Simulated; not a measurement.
Li: energy less free atoms and pressure against volume scale

Results calculated with an electronic-structure code, not measured. Periodic Kohn-Sham DFT of a crystal at fixed atoms, scaled to volume_scale times the given cell; pressure positive in compression, energy less spherical unpolarised free atoms, largest_vzz the field gradient of largest size among the nuclei.

The cell before it is scaled or strained (space group Fm-3m, No. 225):
```
Li
1.0
      0.0000     2.2020     2.2020
      2.2020     0.0000     2.2020
      2.2020     2.2020     0.0000
Li
1
Direct
  0.00000 0.00000 0.00000
```

Settings of every row: method all-electron LAPW; functional PBE; relativity scalar; k mesh 16x16x16; filling fermi-dirac; smearing width 0.05 eV; basis error target 0.5 meV/atom; nucleus gaussian.

Atom start moment: 0 on all atoms.

```
row  volume scale  V (Å³/atom)  energy less free atoms (eV/atom)  pressure (GPa)
  1          0.95       20.286                           -1.9061          -0.053
  2         0.975        20.82                                 ?               ?
  3             1       21.354                           -1.9035          -0.696
  4         1.025       21.888                           -1.9007          -0.966
  5          1.05       22.422                           -1.8971          -1.209
```

Question: what energy less free atoms and pressure should row 2 give?

Worked fit of energy less free atoms. Take u = (V_r/V)^(2/3) − 1 with V_r = 21.621 Å³ an atom, which is twice the finite (Eulerian) strain; such expansions in the strain, on which the Birch-Murnaghan equation of state is built, carry the rest volume and the bulk modulus. The shown rows have u = 0.0434, 0.00832, -0.00815, -0.02396. Least squares give energy less free atoms = −1.90221 − 0.1694 × u + 1.839 × u² eV/atom; a straight line predicts inner rows, each left out in turn, worse (root mean square 0.0013 against 1.8e-05 eV/atom). All shown rows lie on it to the printed digit. The withheld row has u = 0.02549, so the fit gives −1.90221 − 0.1694 × (0.02549) + 1.839 × (0.02549)² = -1.9053 eV/atom.

The calculation gave -1.9053 eV/atom. The fit meets it to the printed digit.

Worked fit of pressure. Take u = (V_r/V)^(2/3) − 1 with V_r = 21.621 Å³ an atom, which is twice the finite (Eulerian) strain; such expansions in the strain, on which the Birch-Murnaghan equation of state is built, carry the rest volume and the bulk modulus. The shown rows have u = 0.0434, 0.00832, -0.00815, -0.02396. Least squares give pressure = −0.8349 + 16.46 × u + 35.84 × u² GPa; a straight line predicts inner rows, each left out in turn, worse (root mean square 0.025 against 0.0014 GPa). The rows lie off it by 0.000, -0.001, 0.001, 0.000. The withheld row has u = 0.02549, so the fit gives −0.8349 + 16.46 × (0.02549) + 35.84 × (0.02549)² = -0.392 GPa.

The calculation gave -0.393 GPa. The fit lies 0.001 GPa (0.087 % of the column's range) above it, one unit of the last digit.

Timing: 5 timed runs behind this took 1.6 to 2.4 s of wall time each (median 1.8 s), on one thread of AMD EPYC 7B13 (Zen 3). Launch command: `dft run input.yaml --threads 1 --pin off --max-ram 2048MiB --backend cpu --events-out ev --progress --plain --runs-dir out`. The hosts were shared, and the program was a development build.
